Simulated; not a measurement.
Method: DFT PBE, scalar-relativistic, plane waves, PAW. All cells share a 420 eV cutoff and Γ-centred k meshes spaced at most 0.3 Å⁻¹ (0.19 for metals, 2π included).

Temperature and zero-point effects are left out. Larger cells and other orderings weren't all tried, so the list isn't exhaustive. For metals, differences of a few meV/atom aren't resolved. Magnetic atoms first started from parallel or listed moments, and other orders weren't tried. A dash marks a run without spin. The functional can misorder magnetic and non-magnetic phases.

**Question.** Which is lower for Al2Fe, the MoSi2 (C11b) or the cubic Laves (C15) structure, and by how much?

**Answer.** The MoSi2 (C11b) structure, by 645 meV/atom. It takes 12.8 Å³/atom against 14.7.

Cost: 4 of the runs behind this (PBE cell relaxation) took 12 to 69 s of wall time each, on 1 to 2 threads of Arm Neoverse V2 (where recorded). Some hosts were shared, and the program was a development build.
